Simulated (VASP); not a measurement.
Set up this calculation in VASP 6.6.1, as the native input.

| Property | Result |
| --- | --- |
| Task | single point |
| Functional | PBE |
| Potentials or basis | VASP PAW PBE potentials, release 64 (B, P) |
| Cutoff | 520 eV |
| k mesh | 12 × 12 × 6 |
| Occupations | gaussian, width 0.05 eV |
| Spin | no spin polarisation |
| Dipole correction | no |
| Further INCAR settings | ALGO = Fast; EDIFF = 1e-06; NBANDS = 16 |

The structure of BP lies in POSCAR:

```
BP
1.0
    3.0886147940      0.0000000000      0.0000000000
   -1.5443073970      2.6748188741      0.0000000000
    0.0000000000      0.0000000000      5.6371141862
B P
2 2
Direct
    0.6666666667      0.3333333333      0.5004073400
    0.3333333333      0.6666666667      0.0004073400
    0.6666666667      0.3333333333      0.8745926600
    0.3333333333      0.6666666667      0.3745926600
```

Measurements of this composition are mostly on another form, of space group No. 216.

The input as run:

INCAR

```
SYSTEM = BP
ALGO = Fast
EDIFF = 1E-6
ENCUT = 520
GGA = PE
ISIF = 2
ISMEAR = 0
LASPH = .True.
LCHARG = .True.
LELF = .True.
LREAL = .False.
LVHAR = .True.
LWAVE = .False.
NBANDS = 16
NELM = 100
PREC = Accurate
SIGMA = 0.05
```

KPOINTS

```
k-points
0
Gamma
  12 12 6
  0 0 0
```

Potentials or basis: VASP PAW PBE potentials, release 64 (B, P).

Launch:

```bash
$ cat potpaw_PBE.64/B/POTCAR potpaw_PBE.64/P/POTCAR > POTCAR
$ mpirun -np 1 vasp_std > vasp.out
```

It gave:

* Pressure: 3.4 GPa
* Largest force: 0.410 eV/Å
* Band gap on the k mesh: 0.91 eV, indirect (least direct gap 1.25 eV)

Wall time 39 s on 1 thread of Intel(R) Xeon(R) Platinum 8488C (Sapphire Rapids), on a shared host, peak memory 0.18 GiB.
